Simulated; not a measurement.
A first try at a comparison of functionals at one structure of CdTe, space group Cmcm, using the program, Python API.

The cells in order, each with its output:

In [1]:
```python
import warnings

import dft as az
import numpy as np
```

In [2]:
```python
KMESH = (6, 6, 4)
OCCUPATIONS = "fixed"
```

In [3]:
```python
warnings.simplefilter("ignore", az.DeckWarning)
```

In [4]:
```python
vectors = np.array([
    [3.065291, -3.094609, 0.0],
    [3.065291, 3.094609, 0.0],
    [0.0, 0.0, 6.090652],
])
cdte = (
    az.Lattice.of(vectors)
    .atom("Cd", [0.27703, 0.72297, 0.75])
    .atom("Cd", [0.72297, 0.27703, 0.25])
    .atom("Te", [0.766137, 0.233863, 0.75])
    .atom("Te", [0.233863, 0.766137, 0.25])
)
```

In [5]:
```python
cdte.resolved().sites[-1]
```
Out [5]:
```text
Site(symbol='Te', position=(0.233863, 0.766137, 0.25), moment=None, axis=None, held=None, saved=None)
```

In [6]:
```python
calc = (
    cdte.calculation()
    .kpoints(*KMESH)
    .basis(23 * az.Ha)
    .pseudopotentials("paw")
    .occupations(OCCUPATIONS)
    .stress()
)

rows = []
for value in ["lda", "pbesol", "blyp"]:
    report = calc.functional(value).run(threads=1).report
    rows.append((value, report["free_energy_ev"] / len(report["lattice"]["sites"]), report["n_iterations"], sum(report["stress_gpa"][i][i] for i in range(3)) / 3, report["n_kpoints"]))
```
```text
RunWarning: iter 1: σ=0 fill of 36 bands saw a band overlap (occupied 9.5716 eV > unoccupied 8.0811 eV) — on an unconverged iterate often a transient of an unconverged empty band; one that stands at [...]
RunWarning: the bands overlap at the fill by count (36 filled at each k-point of a channel): the highest filled level, 9.550221 eV at k-index 6, stands 1.4928 eV over the lowest empty one, 8.057463 [...]
```

In [7]:
```python
print("  functional   F/atom (eV)    iterations       P (GPa)      k-points")
for row in rows:
    print(f"{str(row[0]):>12s}  {row[1]:12.5f}  {row[2]:12d}  {row[3]:12.3f}  {row[4]:12d}")
```
```text
  functional   F/atom (eV)    iterations       P (GPa)      k-points
         lda   -7472.71751             7        -4.743            39
      pbesol   -7543.00507             7        -3.055            39
        blyp   -7633.87023             7         3.459            39
```

No error stopped it. What is wrong with the input all the same?

The fault: fixed occupations, though the bands overlap at this level of theory. The correction:

```diff
--- before
+++ after
@@
 KMESH = (6, 6, 4)
-OCCUPATIONS = "fixed"
+OCCUPATIONS = "fermi_dirac"
+WIDTH_EV = 0.1
 
@@
     .pseudopotentials("paw")
-    .occupations(OCCUPATIONS)
+    .occupations(OCCUPATIONS, width=WIDTH_EV)
     .stress()
```

Notebook, run cell by cell (the value of a cell's last expression is shown):

(earlier cells as before)

In [2]:
```python
KMESH = (6, 6, 4)
OCCUPATIONS = "fermi_dirac"
WIDTH_EV = 0.1
```

In [3]:
```python
warnings.simplefilter("ignore", az.DeckWarning)
```

In [4]:
```python
vectors = np.array([
    [3.065291, -3.094609, 0.0],
    [3.065291, 3.094609, 0.0],
    [0.0, 0.0, 6.090652],
])
cdte = (
    az.Lattice.of(vectors)
    .atom("Cd", [0.27703, 0.72297, 0.75])
    .atom("Cd", [0.72297, 0.27703, 0.25])
    .atom("Te", [0.766137, 0.233863, 0.75])
    .atom("Te", [0.233863, 0.766137, 0.25])
)
```

In [5]:
```python
cdte.resolved().sites[-1]
```
Out [5]:
```text
Site(symbol='Te', position=(0.233863, 0.766137, 0.25), moment=None, axis=None, held=None, saved=None)
```

In [6]:
```python
calc = (
    cdte.calculation()
    .kpoints(*KMESH)
    .basis(23 * az.Ha)
    .pseudopotentials("paw")
    .occupations(OCCUPATIONS, width=WIDTH_EV)
    .stress()
)

rows = []
for value in ["lda", "pbesol", "blyp"]:
    report = calc.functional(value).run(threads=1).report
    rows.append((value, report["free_energy_ev"] / len(report["lattice"]["sites"]), report["n_iterations"], sum(report["stress_gpa"][i][i] for i in range(3)) / 3, report["n_kpoints"]))
```

In [7]:
```python
print("  functional   F/atom (eV)    iterations       P (GPa)      k-points")
for row in rows:
    print(f"{str(row[0]):>12s}  {row[1]:12.5f}  {row[2]:12d}  {row[3]:12.3f}  {row[4]:12d}")
```
```text
  functional   F/atom (eV)    iterations       P (GPa)      k-points
         lda   -7472.74843             6        -4.842            39
      pbesol   -7543.03195             6        -3.163            39
        blyp   -7633.89729             6         3.386            39
```

What to keep in mind:
- BLYP can be off by several per cent in the lattices of metals, and by several GPa in the pressure at a fixed cell.
- For a metal this k-point mesh is coarse: on a finer one energies can move by several to tens of meV an atom and pressures by half a GPa or more, differences at one mesh by less.
- Pressure is positive in compression.
- This cell is a computed structure, which may not be the phase found in nature.
- Total energies of different functionals can't be compared; pressures, moments and gaps at this one structure can.
- Wall time of the script: 84 s on 1 thread of Arm Neoverse N1, with other jobs on the host, peak memory 0.62 GiB.
